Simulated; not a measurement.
# Na2PH11O8 — Na-23 NMR of the central transition

Cell: a structure deposited in the COD, ions relaxed with PBE at fixed cell.

Space group Pmn2_1 (No. 31); a = 7.1900, b = 6.4470, c = 9.2300 Å.

```csv
site,Wyckoff,site symmetry,x,y,z
Na1,2a,m..,0.0000,0.4937,0.3508
Na3,2a,m..,0.0000,0.5392,0.7701
H5,4b,1,0.3894,0.1792,0.0421
H9,4b,1,0.2062,0.7826,0.1427
H13,4b,1,0.2139,0.1501,0.2469
H17,4b,1,0.2520,0.1307,0.4142
H21,4b,1,0.1636,0.5505,0.1053
H25,2a,m..,0.0000,0.0990,0.8518
P,2a,m..,0.0000,0.1464,0.0020
O29,4b,1,0.1786,0.0441,0.0641
O33,4b,1,0.2282,0.6397,0.1767
O37,4b,1,0.2356,0.2325,0.3356
O41,2a,m..,0.5000,0.2708,0.0388
O43,2a,m..,0.0000,0.3839,0.0137
```

One atom of each set is listed.

Level of theory: DFT, PBE, plane waves and PAW, scalar-relativistic, 420 eV cutoff, Γ-centred 3×3×2 k-points, Fermi–Dirac smearing 0.02 eV.

Na-23 has I = 3/2 and Q = 104.0 mb (Pyykkö 2018); at 14.1 T its Larmor frequency is ν₀ = 158.9 MHz. Only the quadrupole interaction is simulated: positions count from each site's isotropic chemical shift, and J coupling is left out, as are shift anisotropy and dipolar coupling, which fast spinning averages.

Question: Simulate the second-order pattern (fast magic-angle spinning, Gaussian broadening 0.08 kHz) of site Na1 (5 O at 2.31–2.48 Å).

Answer: The calculation gives C_Q = -1.83 MHz and η = 0.98, so ν_Q = 0.913 MHz and the centre of gravity lies at -4.36 ppm (-0.692 kHz).

(offset (kHz), height): (-1.606, 0), (-1.551, 3), (-1.496, 11), (-1.442, 16), (-1.387, 17), (-1.332, 17), (-1.277, 18), (-1.222, 19), (-1.167, 20), (-1.113, 21), (-1.058, 23), (-1.003, 25), (-0.948, 28), (-0.893, 38), (-0.839, 65), (-0.784, 92), (-0.729, 100), (-0.674, 76), (-0.619, 58), (-0.564, 49), (-0.510, 44), (-0.455, 40), (-0.400, 36), (-0.345, 34), (-0.290, 32), (-0.235, 30), (-0.181, 28), (-0.126, 27), (-0.071, 25), (-0.016, 17), (0.039, 4), (0.093, 0)

Cost: the run behind this (44 atoms in its input) took 3.2 min (wall time) on one thread of Intel Xeon Platinum 8488C (Sapphire Rapids), with a peak memory of 1 GiB. Launch command: `dft run input.yaml --threads 1 --pin off --max-ram 3072MiB --backend cpu --events-out ev --progress --plain --runs-dir out`. The host was shared, so the time is rough. The program was a development build.
